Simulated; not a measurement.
# A vibration from a frozen displacement in LiPb

The calculation used DFT PBEsol, scalar-relativistic, plane waves, PAW. Settings: plane waves to 420 eV, k-mesh 12×12×12 (Γ-centred), Gaussian smearing 0.15 eV. Spin–orbit coupling is left out, which matters for the heavy elements here. No spin polarisation. Energies are free energies at this smearing, counted from the undisturbed cell; pressure is positive in compression.

Zero of the scan (as given, not relaxed at this level; it stands at -0.8 GPa, and it needn't be the usual structure):

```xyz
2
Lattice="2.4935 1.4396 2.0627 -2.4935 1.4396 2.0627 0.0000 -2.8792 2.0627" Properties=species:S:1:pos:R:3 pbc="T T T"
Li    0.0000    0.0000    3.0940
Pb    0.0000    0.0000    0.0000
```

Every Pb atom is moved by x along the Cartesian unit vector (0.577, 0.577, 0.577); the cell and all other atoms stay fixed. The cell's volume is 44.43 Å³; the moved atoms weigh 207.200 u together and the others 6.940 u. Some rows repeat others by symmetry and weren't run.

```
  x (Å)  ΔE (meV/cell) total force on the moved atoms along the move (eV/Å) pressure (GPa)
-0.5000         186.99                                                0.7306          0.5867
-0.4375         143.94                                                0.6465          0.2767
-0.3750         106.23                                                0.5596          0.0051
-0.3125          74.05                                                0.4700         -0.2271
-0.2500          47.53                                                0.3782         -0.4188
-0.1875          26.80                                                0.2850         -0.5688
-0.1250          11.93                                                0.1906         -0.6763
-0.0625           2.99                                                0.0954         -0.7410
 0.0000           0.00                                                0.0000         -0.7626
 0.0625           2.99                                               -0.0954         -0.7410
 0.1250          11.93                                               -0.1906         -0.6763
 0.1875          26.80                                               -0.2850         -0.5688
 0.2500          47.53                                               -0.3782         -0.4188
 0.3125          74.05                                               -0.4700         -0.2271
 0.3750         106.23                                               -0.5596          0.0051
 0.4375         143.94                                               -0.6465          0.2767
 0.5000         186.99                                               -0.7306          0.5867
```

**Question.** What frequency belongs to this motion?

**Answer.** The force constant is k = −dF/dx = 1.527 eV/Å², from the parabola through x = -0.0625, 0 and 0.0625. In every cell the moved atoms swing against the rest, so the mass is μ = m₁m₂/(m₁ + m₂) = 6.715 u, and ν̃ = 521.5 cm⁻¹ × √(|k|/μ) = 249 cm⁻¹. The pattern needn't be a normal mode: ν̃² is then a weighted mean of the squared nonzero frequencies at the zone centre of this cell, so it lies between the lowest and the highest of them.

**Question.** How far does the harmonic law reach?

**Answer.** At x = -0.500 Å, kx²/2 = 190.87 meV against the computed 186.99 meV (-2.0 %): the well is still close to harmonic there.

**Question.** The pressure changes with x². What does that say about the frequency under compression?

**Answer.** With E = k(V)x²/2, k ∝ V^(−2γ) and x scaling with the cell as V^(1/3), P − P0 = −∂E/∂V = (2γ − 2/3) ΔE/V. At x = 0.1250 Å, V(P − P0) = 44.43 × 0.08631 / 160.2 eV = 23.93 meV and ΔE = 11.93 meV, so γ = 1/3 + V(P − P0)/(2ΔE) = 1.34. This is the Grüneisen parameter of the motion under uniform scaling of the cell: shrinking the cell evenly by 1 % in volume raises the frequency by about 1.34 %.

In a metal these slopes depend on the k mesh and the smearing.

Cost: 9 of the runs behind this (PBEsol single point; inputs of 2 atoms) took 6.1 s to 1.8 min of wall time each (median 75 s), on one thread of Arm Neoverse N1 or Arm Neoverse V1. Launch command: `dft run input.yaml --threads 1 --pin off --max-ram 2560MiB --backend cpu --events-out ev --progress --plain --runs-dir out`. The hosts were shared with other jobs. The program was a development build.
